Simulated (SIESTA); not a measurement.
NbPd2 under changes of volume

One of the cells (15.734 Å³/atom); the others are scaled copies at fixed shape and fractional positions:

```xyz
3
Lattice="-1.4176 1.9723 4.2205 1.4176 -1.9723 4.2205 1.4176 1.9723 -4.2205" Properties=species:S:1:pos:R:3 pbc="T T T"
Pd    0.0000    0.0000    2.8144
Pd    0.0000    0.0000    5.6265
Nb    0.0000    0.0000    0.0000
```

The cell comes from a database or a generator and needn't be the stable form of this composition.

```yaml
Program: SIESTA 5.4.2
Functional: LDA
Potentials_or_basis: PseudoDojo 0.4 standard (LDA files)
Basis: DZP (energy shift 0.003 Ry; two zetas on semicore shells)
Grid_cutoff: 800 Ry
Energy_shift: 0.003 Ry
k_mesh: 11 × 11 × 11
Occupations: fermi-dirac, width 0.05 eV
Spin: no spin polarisation
```

| volume (Å³/atom) | energy over the lowest point (meV/atom) | pressure (GPa) | largest force (eV/Å) |
| --- | --- | --- | --- |
| 14.790 | ? | ? | ? |
| 15.104 | 0.00 | -1.3 | 0.053 |
| 15.419 | 7.18 | -5.8 | 0.028 |
| 15.734 | 22.64 | -9.8 | 0.007 |
| 16.048 | 45.47 | -13.3 | 0.015 |
| 16.363 | 74.70 | -16.3 | 0.036 |
| 16.678 | 109.50 | -19.0 | 0.057 |

Problem. What does the run at 14.790 Å³/atom give?

Solution. Energy over the lowest point 2.16 meV/atom; pressure 3.8 GPa; largest force 0.077 eV/Å.

Worked out: A Birch-Murnaghan fit of order 3 (a polynomial in V^(-2/3)) to the other rows has its minimum at 15.02 Å³/atom, just outside them, with B0 = V·E''(V) = 241 GPa and B' = 5.4 at fixed shape and positions, which overstates the stiffness. It gives 2.44 meV/atom at 14.790 Å³/atom, against the run's 2.16, and -dE/dV = 3.9 GPa, against 3.8.

Energies are extrapolated to zero smearing.

Caveats: the basis of atomic orbitals isn't converged, which shifts pressures, moduli and gaps.

Cost: 7 timed runs behind this (LDA single point; inputs of 3 atoms) needed 4.3 to 5 min of wall time each (median 4.5 min), on one thread of Arm Neoverse V1. Launch command of the longest: `siesta NbPd2.fdf > NbPd2.out 2>&1`. The hosts were shared, so the times are rough.
